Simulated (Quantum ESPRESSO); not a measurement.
Here is a Quantum ESPRESSO 7.5 calculation.

The input pw.in:

```
&CONTROL
  calculation = 'scf'
  prefix = 'pwscf'
  outdir = './tmp'
  pseudo_dir = './pseudo'
  tprnfor = .true.
  tstress = .true.
  disk_io = 'nowf'
/
&SYSTEM
  ibrav = 0
  nat = 5
  ntyp = 2
  ecutwfc = 55
  ecutrho = 440
  nbnd = 23
  occupations = 'smearing'
  smearing = 'fd'
  degauss = 0.00367493
/
&ELECTRONS
  conv_thr = 1d-09
  electron_maxstep = 120
  mixing_beta = 0.5
/
ATOMIC_SPECIES
Cu    63.5460 Cu.paw.z_11.ld1.psl.v1.0.0-low.upf
Al    26.9815 Al.pbe-n-kjpaw_psl.1.0.0.UPF
CELL_PARAMETERS angstrom
   4.0919516368    0.0000000000    0.0000000000
  -2.0459758184    3.5437340685    0.0000000000
   0.0000000000    0.0000000000    4.9927787000
ATOMIC_POSITIONS crystal
Cu     0.6666666667    0.3333333333    0.1604878700
Cu     0.3333333333    0.6666666667    0.8395121300
Al     0.6666666667    0.3333333333    0.6500746500
Al     0.3333333333    0.6666666667    0.3499253500
Al     0.0000000000    0.0000000000    0.0000000000
K_POINTS automatic
8 8 6 0 0 0
```

Potentials or basis: SSSP 1.3 efficiency PBE.

Run with:

```bash
$ OMP_NUM_THREADS=1 pw.x -in pw.in > pw.out
```

**Question.** Predict the largest force.

**Answer.** 0.098 eV/Å.

**Question.** Estimate the pressure.

**Answer.** 3.7 GPa.

Forces in eV/Å, atoms in the order of the input:
```
Cu   0.000  0.000 -0.007
Cu   0.000  0.000  0.007
Al   0.000  0.000 -0.098
Al   0.000  0.000  0.098
Al   0.000  0.000  0.000
```

The PBE single point behind this (5 atoms in its input) took 97 s on one thread of Arm Neoverse V2. The host was shared, so the time is rough.
